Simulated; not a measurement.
# Band table of LuHg

```
Lu Hg
1.0
     3.60700    0.00000    0.00000
     0.00000    3.60700    0.00000
     0.00000    0.00000    3.60700
Lu Hg
1 1
Direct
  0.50000 0.50000 0.50000
  0.00000 0.00000 0.00000
```

Atoms are numbered in the order listed.

The cell is COD entry 1523433, as deposited and not checked against the literature; nothing was relaxed.

No spin–orbit coupling, which matters for the heavy atoms here.

All numbers below come from an electronic-structure code, DFT, PBEsol, all-electron LAPW, scalar-relativistic.

Settings: a Γ-centred 10×10×10 k mesh, Fermi–Dirac smearing of 0.05 eV, basis error target 0.25 meV/atom, no spin polarisation.

Path points, in fractions of the reciprocal vectors: Γ (0.000, 0.000, 0.000), X (0.000, 0.500, 0.000), M (0.500, 0.500, 0.000), R (0.500, 0.500, 0.500). Levels in eV from the Fermi level; bands 26 to 46, counted from the lowest band of the run. The gap is zero.

```
# k(1/Å) point b26 b27 b28 b29 b30 b31 b32 b33 b34 b35 b36 b37 b38 b39 b40 b41 b42 b43 b44 b45 b46
0.000 Γ -8.85 -8.02 -8.02 -7.34 -7.34 -7.34 -5.60 -5.60 -5.60 -5.59 -5.59 -5.59 -5.57 0.44 0.44 4.42 4.42 4.42 4.47 4.47 4.47
0.174 - -8.70 -8.00 -7.96 -7.35 -7.35 -7.33 -5.60 -5.59 -5.59 -5.59 -5.59 -5.59 -5.57 0.33 0.41 3.36 3.36 3.72 4.39 5.67 5.67
0.348 - -8.28 -7.96 -7.77 -7.40 -7.40 -7.32 -5.61 -5.59 -5.59 -5.59 -5.58 -5.58 -5.56 -0.38 0.32 2.46 2.46 3.19 4.31 7.00 7.00
0.523 - -7.91 -7.89 -7.45 -7.45 -7.32 -7.23 -5.61 -5.58 -5.58 -5.58 -5.56 -5.56 -5.54 -1.79 0.22 1.78 1.78 3.67 4.20 8.43 8.43
0.697 - -7.87 -7.72 -7.49 -7.49 -7.31 -6.27 -5.59 -5.57 -5.57 -5.57 -5.55 -5.55 -5.53 -3.35 0.13 1.36 1.36 4.12 4.62 9.59 9.96
0.871 X -7.86 -7.66 -7.51 -7.51 -7.30 -5.73 -5.57 -5.57 -5.56 -5.55 -5.55 -5.52 -5.13 -4.56 0.09 1.21 1.21 4.09 5.22 9.02 9.82
1.045 - -7.84 -7.61 -7.59 -7.52 -7.34 -5.72 -5.58 -5.57 -5.57 -5.55 -5.55 -5.53 -5.12 -4.31 0.23 1.07 1.37 4.00 5.25 8.57 9.23
1.219 - -7.83 -7.78 -7.55 -7.42 -7.42 -5.69 -5.59 -5.57 -5.57 -5.57 -5.55 -5.55 -5.09 -3.64 0.58 0.64 1.82 3.79 5.32 7.61 7.66
1.394 - -7.97 -7.85 -7.59 -7.52 -7.16 -5.65 -5.60 -5.58 -5.58 -5.57 -5.57 -5.56 -4.98 -2.69 0.01 0.88 2.45 3.57 5.37 6.48 6.88
1.568 - -8.10 -7.88 -7.62 -7.60 -6.96 -5.63 -5.62 -5.59 -5.59 -5.58 -5.57 -5.56 -4.75 -1.63 -0.64 0.72 3.07 3.40 5.42 6.09 6.42
1.742 M -8.15 -7.89 -7.63 -7.63 -6.88 -5.62 -5.62 -5.59 -5.59 -5.59 -5.56 -5.56 -4.61 -0.93 -0.93 0.30 3.35 3.35 5.51 6.09 6.27
1.988 - -8.06 -7.87 -7.60 -7.58 -7.02 -5.63 -5.62 -5.59 -5.59 -5.58 -5.57 -5.56 -4.97 -1.61 -0.78 0.96 2.90 3.42 5.29 5.83 6.88
2.235 - -7.92 -7.81 -7.53 -7.46 -7.33 -6.19 -5.61 -5.59 -5.58 -5.58 -5.57 -5.54 -5.54 -1.49 -0.41 1.13 2.29 3.62 4.94 5.48 8.82
2.481 - -7.99 -7.77 -7.68 -7.44 -7.37 -7.27 -5.60 -5.59 -5.58 -5.58 -5.58 -5.57 -5.54 -0.43 0.00 1.16 2.28 3.94 4.71 5.27 8.04
2.727 - -8.55 -7.97 -7.93 -7.37 -7.37 -7.34 -5.60 -5.59 -5.59 -5.59 -5.59 -5.59 -5.56 0.32 0.33 2.37 3.04 4.27 4.55 5.14 6.22
2.974 Γ -8.85 -8.02 -8.02 -7.34 -7.34 -7.34 -5.60 -5.60 -5.60 -5.59 -5.59 -5.59 -5.57 0.44 0.44 4.42 4.42 4.42 4.47 4.47 4.47
3.275 - -8.41 -7.91 -7.91 -7.38 -7.38 -7.34 -5.59 -5.59 -5.59 -5.59 -5.58 -5.58 -5.56 0.31 0.31 1.81 3.28 3.28 5.37 5.66 5.66
3.577 - -7.71 -7.65 -7.65 -7.50 -7.50 -6.96 -5.59 -5.59 -5.59 -5.59 -5.57 -5.57 -5.54 0.06 0.06 0.37 2.30 2.30 5.47 6.84 6.84
3.879 - -7.82 -7.64 -7.64 -7.31 -7.31 -5.73 -5.60 -5.60 -5.58 -5.58 -5.57 -5.57 -5.38 -0.71 -0.71 0.68 2.45 2.45 4.65 7.49 7.49
4.181 - -7.83 -7.73 -7.73 -7.01 -7.01 -5.66 -5.60 -5.60 -5.60 -5.57 -5.57 -5.57 -3.85 -1.68 -1.68 0.60 3.44 3.72 3.72 7.04 7.04
4.482 R -7.76 -7.76 -7.76 -6.87 -6.87 -5.67 -5.60 -5.60 -5.60 -5.57 -5.57 -5.57 -2.10 -2.10 -2.10 -1.63 5.23 5.23 5.23 5.67 5.67
4.729 - -7.82 -7.75 -7.74 -7.00 -6.92 -5.66 -5.60 -5.60 -5.60 -5.57 -5.57 -5.57 -3.47 -1.95 -1.76 0.24 3.51 3.77 4.83 5.72 7.28
4.975 - -7.89 -7.69 -7.66 -7.30 -7.09 -5.65 -5.61 -5.59 -5.59 -5.58 -5.58 -5.57 -4.49 -2.07 -0.93 2.33 2.43 2.59 4.20 5.66 7.72
5.221 - -7.84 -7.61 -7.60 -7.52 -7.35 -5.67 -5.58 -5.58 -5.58 -5.57 -5.57 -5.57 -4.98 -3.02 0.08 1.16 2.37 3.11 5.49 5.87 7.79
5.468 - -7.79 -7.65 -7.58 -7.54 -7.37 -5.71 -5.58 -5.57 -5.57 -5.56 -5.56 -5.54 -5.12 -4.09 0.38 0.90 1.56 3.87 5.29 8.11 8.82
5.714 X -7.86 -7.66 -7.51 -7.51 -7.30 -5.73 -5.57 -5.57 -5.56 -5.55 -5.55 -5.52 -5.13 -4.56 0.09 1.21 1.21 4.09 5.22 9.02 9.82
6.946 R -7.76 -7.76 -7.76 -6.87 -6.87 -5.67 -5.60 -5.60 -5.60 -5.57 -5.57 -5.57 -2.10 -2.10 -2.10 -1.63 5.23 5.23 5.23 5.67 5.67
7.120 - -7.80 -7.75 -7.75 -6.96 -6.87 -5.66 -5.60 -5.60 -5.60 -5.57 -5.57 -5.57 -3.02 -2.00 -2.00 -0.37 3.68 5.02 5.02 5.66 5.82
7.294 - -7.89 -7.72 -7.72 -7.22 -6.87 -5.65 -5.61 -5.61 -5.59 -5.58 -5.58 -5.57 -3.80 -1.74 -1.74 1.35 2.23 4.52 4.52 5.61 5.89
7.468 - -8.01 -7.68 -7.68 -7.54 -6.88 -5.63 -5.61 -5.61 -5.58 -5.58 -5.58 -5.57 -4.27 -1.39 -1.39 1.16 3.24 3.96 3.96 5.57 5.99
7.643 - -8.11 -7.79 -7.65 -7.65 -6.88 -5.62 -5.62 -5.61 -5.59 -5.59 -5.57 -5.56 -4.53 -1.07 -1.07 0.51 3.52 3.52 5.12 5.53 6.06
7.817 M -8.15 -7.89 -7.63 -7.63 -6.88 -5.62 -5.62 -5.59 -5.59 -5.59 -5.56 -5.56 -4.61 -0.93 -0.93 0.30 3.35 3.35 5.51 6.09 6.27
```

Cost: the run behind this (2 atoms in its input) took 55 s on one thread of Intel Xeon Platinum 8259CL (Skylake/Cascade Lake), with a peak memory of 0.55 GiB. Command: `dft run input.yaml --threads 1 --pin off --max-ram 2048MiB --backend cpu --events-out ev --progress --plain --runs-dir out`. The host was shared, so the time is rough. The program was a development build.
